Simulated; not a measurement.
# BaTiO3 (P4mm): settings compared

Aim: see how the results for BaTiO3 move with the level of theory and the settings. Levels: PBE, PBEsol, RPBE. Tasks: Born charges and dielectric tensor, band structure.

Program: an electronic-structure code. These are calculated values, not measurements. Logs are shortened: lines on timing, memory, paths and dates and some standing lists are left out, and cuts for length are marked.

**1. Starting point**

Symmetry: P4mm, No. 99, tetragonal system. Conventional cell: a = 4.000 Å, b = 4.000 Å, c = 4.018 Å, α = 90.00°, β = 90.00°, γ = 90.00°. Ba (site symmetry 4mm) is surrounded by 12 O at 2.79 to 2.88 Å. Around Ti (site symmetry 4mm) lie 6 O at 1.89 to 2.13 Å. O (site symmetry 2mm) has 2 Ti at 2.00 Å as nearest neighbours. O (site symmetry 4mm) has 2 Ti at 1.89 to 2.13 Å as nearest neighbours.

**2. Born charges and dielectric tensor, PBE**

Input file input.yaml:

```yaml
crystal:
  lattice:
    - [3.9998, 0.0, 0.0]
    - [0.0, 3.9998, 0.0]
    - [0.0, 0.0, 4.018]
  atoms:
    - { symbol: Ba, position: [0.0, 0.0, 0.0] }
    - { symbol: Ti, position: [0.5, 0.5, 0.49] }
    - { symbol: O, position: [0.0, 0.5, 0.517] }
    - { symbol: O, position: [0.5, 0.0, 0.517] }
    - { symbol: O, position: [0.5, 0.5, 0.019] }
hamiltonian:
  xc: pbe
  pseudopotentials: { kind: paw }
kpoints:
  mp_grid: { grid: [7, 7, 7] }
scf:
  occupations: { method: fixed }
dielectric:
  method: response
```

Potentials or basis: built-in PAW.

The run is started by

```bash
> dft run input.yaml --threads 2 --pin off --max-ram 5632MiB --backend cpu --events-out ev --progress --plain --runs-dir out
```

The program printed:

```text
Warning: RAYON_NUM_THREADS=2 ignored (pool sized by the plan → 2); use --threads N
Engine: dft, x86_64-unknown-linux-gnu
Pseudopotentials: kind: paw
Pseudopotential: Ba, paw, valence charge 10, recommended cutoff 420 eV (normal), Ba.paw
Pseudopotential: Ti, paw, valence charge 12, recommended cutoff 420 eV (normal), Ti.paw
Pseudopotential: O, paw, valence charge 6, recommended cutoff 420 eV (normal), O.paw
Functional definition: PBE
  parameter kappa = 0.804
  parameter beta = 0.06672455060314922
  exchange = pbe_x(kappa = kappa, mu = beta*pi^2/3)
  correlation = pbe_c(beta = beta)
Crystal: 5 atoms, lattice volume = 64.282 Å³
Basis set: ecut = 420 eV, 1237 PW (Γ), exchange–correlation on 54×54×54 points (8 copies of the dense FFT grid, shifted against one another)
Bands: 25, of which v1, the nominal top of the filled ones, is band 20 counted from 1 (19 counted from 0)
Symmetry: 8 space group operations
k-points: 100 of 343 (irreducible under 2 space group operations, time reversal used)
Non-local potential: Ba, projectors of the file, l = 0: 3, l = 1: 2, l = 2: 2, l = 3: 2
Non-local potential: Ti, projectors of the file, l = 0: 3, l = 1: 2, l = 2: 3, l = 3: 1
Non-local potential: O, projectors of the file, l = 0: 2, l = 1: 2, l = 2: 1
PAW form: soft (Blöchl's): semilocal exchange-correlation on the pseudo side does not see the compensation charge
PAW one-centre angular grid: Ba, 194 points (default); XC on 64 Gauss nodes
PAW one-centre angular grid: Ti, 590 points (default); XC on 64 Gauss nodes
PAW one-centre angular grid: O, 110 points (default); XC on 64 Gauss nodes
Initial density: superposition of atomic densities (neutral atoms: chi_scale 0, normalization atom), corrected by the library's trained network
Initial wavefunctions: pseudopotential atomic-orbital guess
Functional: x = pbe(κ = 0.804, μ = 0.2195149727645171), c = pbe(β = 0.06672455060314922)
SCF iter   1: F=—  HF=-10159.577372 eV  |F-HF|=—  |Δ(HF+E_count)|=         —  Δρ=1.59e-3  dr2=9.80e-4  ethr=1.77e-3  ⟨swp⟩=4.4  Hψ=10551  notcnv=0  defer=221
preconditioner: auto → Resta (q_TF=auto, 2.521 Å⁻¹)  ε∞=5.9  [insulator: Δε(μ)=1.913 eV  Ē_g=11.892 eV  n_scr=18 (ndim 8)  ℏωp=26.2 eV  f_vac=0.000  ε∞_Penn≈5.9]
SCF iter   2: F=—  HF=-10159.577659 eV  |F-HF|=—  |Δ(HF+E_count)|=   2.87e-4  Δρ=9.40e-4  dr2=3.26e-4  ethr=2.45e-6  ⟨swp⟩=2.1  Hψ=5513  notcnv=0  defer=296
SCF iter   3: F=—  HF=-10159.577707 eV  |F-HF|=—  |Δ(HF+E_count)|=   4.76e-5  Δρ=4.69e-4  dr2=5.34e-5  ethr=8.14e-7  ⟨swp⟩=2.0  Hψ=3504  notcnv=0  defer=296
SCF iter   4: F=—  HF=-10159.577777 eV  |F-HF|=—  |Δ(HF+E_count)|=   7.09e-5  Δρ=1.38e-4  dr2=6.71e-6  ethr=1.34e-7  ⟨swp⟩=2.9  Hψ=4221  notcnv=0  defer=117
SCF iter   5: F=—  HF=-10159.577785 eV  |F-HF|=—  |Δ(HF+E_count)|=   7.09e-6  Δρ=2.53e-5  dr2=4.76e-7  ethr=1.68e-8  ⟨swp⟩=2.0  Hψ=3713  notcnv=0  defer=100
SCF iter   6: F=—  HF=-10159.577784 eV  |F-HF|=—  |Δ(HF+E_count)|=   1.00e-6  Δρ=1.55e-5  dr2=1.38e-7  ethr=1.19e-9  ⟨swp⟩=2.0  Hψ=4116  notcnv=0  defer=100
SCF iter   7: F=—  HF=-10159.577783 eV  |F-HF|=—  |Δ(HF+E_count)|=   1.84e-8  Δρ=4.06e-6  dr2=8.83e-9  ethr=3.45e-10  ⟨swp⟩=2.0  Hψ=3782  notcnv=0  defer=100
SCF iter   8: F=—  HF=-10159.577783 eV  |F-HF|=—  |Δ(HF+E_count)|=   2.47e-9  Δρ=9.87e-7  dr2=6.96e-10  ethr=2.21e-11  ⟨swp⟩=2.2  Hψ=4191  notcnv=0  defer=100
SCF iter   9: F=-10159.577783 eV  HF=-10159.577783 eV  |F-HF|=1.64e-11  |Δ(HF+E_count)|=  5.42e-10  Δρ=1.98e-7  dr2=4.30e-11  ethr=1.00e-12  ⟨swp⟩=9.1  Hψ=11368  notcnv=0
SCF 1 converged in 9 iterations: F = -10159.577783 eV  dr2 = 4.30e-11
NSCF: frozen V_eff on 7 k-points
DFPT response loops at Γ: preconditioner auto → none (the input reference at scf.mixing.eps_inf says where Resta's filter doesn't serve); β = 0.50; Broyden in place of MSR1
── the response to a field inside a basis, on 8×8×8 k-points: an SCF that follows is theirs, and a resumed run solves both again ──
Bands: 21, of which v1, the nominal top of the filled ones, is band 20 counted from 1 (19 counted from 0)
k-points: 40 of 512 (time reversal used)
Initial density: handed on by an earlier stage of this run
Initial wavefunctions: pseudopotential atomic-orbital guess (no wavefunctions were taken with the density)
Eigensolver: Dense (40 Hₖ)
SCF iter   1: F=—  HF=-10159.566588 eV  |F-HF|=—  |Δ(HF+E_count)|=         —  Δρ=3.59e-4  dr2=1.95e-5  ethr=1.00e-1
preconditioner: auto → Resta (q_TF=auto, 2.521 Å⁻¹)  ε∞=7.1  [insulator: Δε(μ)=2.069 eV  Ē_g=10.598 eV  n_scr=18 (ndim 8)  ℏωp=26.2 eV  f_vac=0.000  ε∞_Penn≈7.1]
SCF iter   2: F=—  HF=-10159.566590 eV  |F-HF|=—  |Δ(HF+E_count)|=   2.21e-6  Δρ=1.64e-4  dr2=1.06e-5  ethr=4.86e-8
SCF iter   3: F=—  HF=-10159.566591 eV  |F-HF|=—  |Δ(HF+E_count)|=   9.77e-7  Δρ=9.84e-5  dr2=2.18e-6  ethr=2.64e-8
SCF iter   4: F=—  HF=-10159.566592 eV  |F-HF|=—  |Δ(HF+E_count)|=   4.07e-7  Δρ=1.85e-5  dr2=1.69e-7  ethr=5.45e-9
SCF iter   5: F=-10159.566592 eV  HF=-10159.566592 eV  |F-HF|=8.84e-9  |Δ(HF+E_count)|=   3.88e-8  Δρ=5.11e-6  dr2=2.13e-8  ethr=4.24e-10
SCF 1 converged in 5 iterations: F = -10159.566592 eV  dr2 = 2.13e-8
DFPT response loops at Γ: mixed as the last ones told, above
SCF converged after 9 iterations
Free energy (F): -10159.577783 eV
Harris-Foulkes:  -10159.577783 eV  (|F-HF|=1.64e-11)
Internal energy: -10159.577783 eV  (E = F + TS)
E sigma→0 (E₀):  -10159.577783 eV
Fermi energy:    10.207455 eV
--- Per-component energies (eV) ---
  E_band       = -141.291289
  E_kinetic    = 970.190709
  E_local      = -2101.873534  (includes V_loc(G=0)·N_el)
  E_nonlocal   = 203.560493
  E_hartree    = 821.009649
  E_xc         = -491.545673
  E_vxc        = -546.243402  (∫ρ·V_xc dr)
  E_paw        = -6744.548904  (= ΣΔE_a)
  E_vpaw       = -308.952278  (= ΣTr[D̂ρ^β])
  E_aug_tail   = 0.007416  (compensation charges beyond the density's cutoff)
  E_ewald      = -2816.377938
  E_smearing   = -0.000000  (= −TS)
  E_closure    = 0.000000  (closes the sum)
  Σ components = -10159.577783   (vs F -10159.577783, Δ=0.00e0)
--- Band table (eV; the first three rows and the last of 100) ---
  k-point 0: bands = ["-46.2072", "-22.4592", "-22.4288", "-22.4288", "-14.3772", "-6.5687", "-5.9270", "-5.8692", "0.4302", "0.4302", "0.4322", "8.0018", "8.0141", "8.0141", "9.0602", "9.0602", "9.1493", "10.0357", "10.0503", "10.0503", "12.1383", "12.3492", "12.3492", "14.3310", "14.4273"]
  k-point 1: bands = ["-46.2071", "-22.4687", "-22.4284", "-22.4284", "-14.3556", "-6.5728", "-5.9194", "-5.8632", "0.4599", "0.4599", "0.5129", "7.6628", "7.9562", "7.9562", "8.8583", "8.8583", "8.9891", "9.6051", "9.9610", "9.9610", "12.1615", "12.6825", "12.6825", "14.3302", "14.9233"]
  k-point 2: bands = ["-46.2067", "-22.4897", "-22.4276", "-22.4276", "-14.3061", "-6.6507", "-5.8499", "-5.8203", "0.5286", "0.5286", "0.6922", "6.9294", "7.7767", "7.7767", "8.5487", "8.5487", "8.6695", "8.9003", "9.7822", "9.7822", "12.2148", "13.3418", "13.3418", "14.3302", "15.7578"]
  k-point 99: bands = ["-46.2054", "-22.4745", "-22.4744", "-22.4643", "-14.1730", "-6.2304", "-5.7862", "-5.7662", "0.2558", "0.2717", "0.6069", "6.1249", "6.5954", "6.7158", "7.6927", "7.7671", "8.1527", "9.3687", "9.4664", "10.1972", "13.9056", "13.9318", "14.2480", "15.6371", "17.8011"]
--- Dielectric response (ions clamped): 3 representative field directions + reference, inside a basis on a mesh of 512 k-points (Σ response iterations 21) ---
  ε∞ (high-frequency dielectric tensor):
        6.538352     0.000000     0.000000
        0.000000     6.538352     0.000000
        0.000000     0.000000     6.116834
  Born effective charges Z* (e; rows j = field, columns β = displacement):
    site 0:
         2.75931    0.00000    0.00000
         0.00000    2.75931    0.00000
         0.00000    0.00000    2.81134
    site 1:
         7.17933    0.00000    0.00000
         0.00000    7.17933    0.00000
         0.00000    0.00000    6.48822
    site 2:
        -5.72215   -0.00000   -0.00000
        -0.00000   -2.14928   -0.00000
        -0.00000   -0.00000   -2.03908
    site 3:
        -2.14928    0.00000   -0.00000
        -0.00000   -5.72215   -0.00000
        -0.00000   -0.00000   -2.03908
    site 4:
        -2.06720   -0.00000   -0.00000
        -0.00000   -2.06720    0.00000
        -0.00000   -0.00000   -5.22139
  Z* charge neutrality: 5.601e-3 e pre-enforcement
  solved inside a basis spanned on kpoints, on 8×8×8 k-points, its susceptibility summed on 12×12×12: ε∞ is read to err by 2.1e-2, Z* by 2.9e-2 e (field_mesh: kpoints solves on kpoints); Z* is corrected for what the basis lacks
```

Wall time 2.2 min (2 threads of Intel Xeon at 2.50GHz (Skylake/Cascade Lake), shared host); peak memory 0.99 GiB.

Results:

```yaml
Free_energy: -10159.5778 eV
Band_gap_on_the_k_mesh: 1.93 eV, indirect (least direct gap 2.09 eV)
Electronic_dielectric_tensor_diagonal: 6.54, 6.54, 6.12
Born_charges_mean_of_the_diagonal: Ba +2.78; Ti +6.95; O -3.30, -3.12 e
```

Electronic dielectric tensor:
```
6.54 0.00 0.00
0.00 6.54 0.00
0.00 0.00 6.12
```

Born effective charge tensors (e):
atom 1, Ba
```
2.76 0.00 0.00
0.00 2.76 0.00
0.00 0.00 2.81
```
atom 2, Ti
```
7.18 0.00 0.00
0.00 7.18 0.00
0.00 0.00 6.49
```
atom 3, O
```
-5.72  0.00  0.00
 0.00 -2.15  0.00
 0.00  0.00 -2.04
```
atom 4, O
```
-2.15  0.00  0.00
 0.00 -5.72  0.00
 0.00  0.00 -2.04
```
atom 5, O
```
-2.07  0.00  0.00
 0.00 -2.07  0.00
 0.00  0.00 -5.22
```

Caveat: odd divisions of the mesh miss points on the zone boundary, where band edges often lie, so the gap on the mesh can be too wide; spin-orbit coupling is left out, which moves the levels of the heavy elements.

**3. Band structure, PBEsol, spin-orbit coupling, no magnetisation**

Input file input.yaml:

```yaml
crystal:
  lattice:
    - [3.9998, 0.0, 0.0]
    - [0.0, 3.9998, 0.0]
    - [0.0, 0.0, 4.018]
  atoms:
    - { symbol: Ba, position: [0.0, 0.0, 0.0] }
    - { symbol: Ti, position: [0.5, 0.5, 0.49] }
    - { symbol: O, position: [0.0, 0.5, 0.517] }
    - { symbol: O, position: [0.5, 0.0, 0.517] }
    - { symbol: O, position: [0.5, 0.5, 0.019] }
hamiltonian:
  xc: pbesol
  pseudopotentials: { kind: paw_fr }
magnetization:
  noncollinear: true
  spin_orbit: true
kpoints:
  mp_grid: { grid: [5, 5, 5] }
  band_path:
    path:
      - [[0.0, 0.0, 0.0], [0.0, 0.5, 0.0], [0.5, 0.5, 0.0], [0.0, 0.0, 0.0], [0.0, 0.0, 0.5], [0.0, 0.5, 0.5], [0.5, 0.5, 0.5], [0.0, 0.0, 0.5]]
      - [[0.0, 0.5, 0.0], [0.0, 0.5, 0.5]]
      - [[0.5, 0.5, 0.0], [0.5, 0.5, 0.5]]
    npoints: 14
scf:
  occupations: { method: fermi_dirac, width: 0.05 }
  n_extra_bands: 12
output:
  forces: true
  stress: true
  eigenvalues: true
  fatbands: true
```

Potentials or basis: built-in PAW.

The run is started by

```bash
> dft run input.yaml --threads 2 --pin off --max-ram 5632MiB --backend cpu --events-out ev --progress --plain --runs-dir out
```

It took 89 s on 2 threads of Intel Xeon at 2.50GHz (Skylake/Cascade Lake), shared host; peak memory 0.77 GiB.

Results (log left out):

* Free energy: -10032.1909 eV
* Pressure: -3.8 GPa
* Largest force: 0.360 eV/Å
* Band gap on the k mesh: 1.95 eV, indirect (least direct gap 1.99 eV)
* Band gap along the path: 1.79 eV, indirect (least direct gap 1.99 eV)

Forces on the atoms (eV/Å):
```
Ba   0.000  0.000  0.021
Ti   0.000  0.000 -0.189
O    0.000  0.000 -0.096
O    0.000  0.000 -0.096
O    0.000  0.000  0.360
```

Stress tensor (GPa, compression positive):
```
-4.14  0.00  0.00
 0.00 -4.14  0.00
 0.00  0.00 -3.23
```

Levels at the corners of the path, in eV from the valence-band top:
```
point  band 37  band 38  band 39  band 40  band 41  band 42  band 43  band 44
    Γ    -0.21    -0.21    -0.21    -0.21     1.79     1.79     1.99     1.99
    X    -0.92    -0.92    -0.80    -0.80     2.12     2.12     3.53     3.53
    M    -0.86    -0.86    -0.05    -0.05     3.58     3.58     3.60     3.60
    Γ    -0.21    -0.21    -0.21    -0.21     1.79     1.79     1.99     1.99
    Z    -0.69    -0.69    -0.65    -0.65     1.92     1.92     3.58     3.58
    R    -0.79    -0.79    -0.13    -0.13     3.57     3.57     3.62     3.62
    A    -0.08    -0.08     0.00     0.00     4.22     4.22     4.22     4.22
    Z    -0.69    -0.69    -0.65    -0.65     1.92     1.92     3.58     3.58
    X    -0.92    -0.92    -0.80    -0.80     2.12     2.12     3.53     3.53
    R    -0.79    -0.79    -0.13    -0.13     3.57     3.57     3.62     3.62
    M    -0.86    -0.86    -0.05    -0.05     3.58     3.58     3.60     3.60
    A    -0.08    -0.08     0.00     0.00     4.22     4.22     4.22     4.22
```

Caveat: the k mesh misses the band edges, so the gap on the mesh is wider than the one along the path; the pressure holds a Pulay correction of +0.6 GPa for the finite cutoff; the PAW data sets come from PBE, with cores solved anew for the run's functional, which leaves a small shift of forces and pressure. PBEsol gaps usually lie below the measured ones, often by a third to a half.

**4. Band structure, RPBE**

Edit input.yaml of step 3 so:

```diff
@@ -12,9 +12,6 @@
 hamiltonian:
-  xc: pbesol
-  pseudopotentials: { kind: paw_fr }
-magnetization:
-  noncollinear: true
-  spin_orbit: true
+  xc: rpbe
+  pseudopotentials: { kind: paw }
 kpoints:
-  mp_grid: { grid: [5, 5, 5] }
+  mp_grid: { grid: [7, 7, 7] }
   band_path:
@@ -32,2 +29,2 @@
   eigenvalues: true
-  fatbands: true
+  fatbands: false
```

The run is started by

```bash
> dft run input.yaml --threads 2 --pin off --max-ram 5632MiB --backend cpu --events-out ev --progress --plain --runs-dir out
```

It took 20 s on 2 threads of Intel Xeon at 2.50GHz (Skylake/Cascade Lake), shared host; peak memory 0.44 GiB.

The run converged. Its results:

```yaml
Free_energy: -10178.4881 eV
Pressure: 6.7 GPa
Largest_force: 0.292 eV/Å
Band_gap_on_the_k_mesh: 1.97 eV, indirect (least direct gap 2.12 eV)
Band_gap_along_the_path: 1.87 eV, indirect (least direct gap 2.12 eV)
```

Forces on the atoms (eV/Å):
```
Ba   0.000  0.000  0.053
Ti   0.000  0.000 -0.144
O    0.000  0.000 -0.100
O    0.000  0.000 -0.100
O    0.000  0.000  0.292
```

Stress tensor (GPa, compression positive):
```
6.43 0.00 0.00
0.00 6.43 0.00
0.00 0.00 7.30
```

Levels at the corners of the path, in eV from the valence-band top:
| point | band 18 | band 19 | band 20 | band 21 | band 22 | band 23 |
| --- | --- | --- | --- | --- | --- | --- |
| Γ | -0.27 | -0.25 | -0.25 | 1.87 | 2.08 | 2.08 |
| X | -1.69 | -0.90 | -0.80 | 2.19 | 3.54 | 3.58 |
| M | -0.94 | -0.94 | -0.05 | 3.60 | 3.60 | 4.00 |
| Γ | -0.27 | -0.25 | -0.25 | 1.87 | 2.08 | 2.08 |
| Z | -1.86 | -0.66 | -0.66 | 2.00 | 3.60 | 3.60 |
| R | -0.87 | -0.85 | -0.13 | 3.58 | 3.63 | 3.99 |
| A | -0.08 | -0.08 | 0.00 | 4.22 | 4.22 | 4.22 |
| Z | -1.86 | -0.66 | -0.66 | 2.00 | 3.60 | 3.60 |
| X | -1.69 | -0.90 | -0.80 | 2.19 | 3.54 | 3.58 |
| R | -0.87 | -0.85 | -0.13 | 3.58 | 3.63 | 3.99 |
| M | -0.94 | -0.94 | -0.05 | 3.60 | 3.60 | 4.00 |
| A | -0.08 | -0.08 | 0.00 | 4.22 | 4.22 | 4.22 |

Caveat: the k mesh misses the band edges, so the gap on the mesh is wider than the one along the path; the pressure holds a Pulay correction of +0.5 GPa for the finite cutoff; spin-orbit coupling is left out, which moves the levels of the heavy elements; the PAW data sets come from PBE, with cores solved anew for the run's functional, which leaves a small shift of forces and pressure. A hybrid or GW would open this gap; RPBE tends to underestimate it.

**5. Summary**

| task | level | spin | k mesh | smearing | points for each segment of the path | gap on the mesh (eV) | pressure (GPa) | largest force (eV/Å) |
| --- | --- | --- | --- | --- | --- | --- | --- | --- |
| Born charges and dielectric tensor | PBE | off | 7 × 7 × 7 | fixed | - | 1.93 | - | - |
| band structure | PBEsol | SOC, no magnetisation | 5 × 5 × 5 | fermi-dirac 0.05 eV | 14 | 1.95 | -3.8 | 0.36 |
| band structure | RPBE | off | 7 × 7 × 7 | fermi-dirac 0.05 eV | 14 | 1.97 | 6.7 | 0.29 |

Alike in all rows: potentials or basis built-in PAW; cell as given; cutoff (eV) 420.

Caveats: spin-orbit coupling is left out, which moves the levels of the heavy elements (some runs); the k mesh misses the band edges, so the gap on the mesh is wider than the one along the path (some runs); the PAW data sets come from PBE, with cores solved anew for the run's functional, which leaves a small shift of forces and pressure (some runs); odd divisions of the mesh miss points on the zone boundary, where band edges often lie, so the gap on the mesh can be too wide (some runs).

Absolute energies hang on the potentials; compare differences alone.
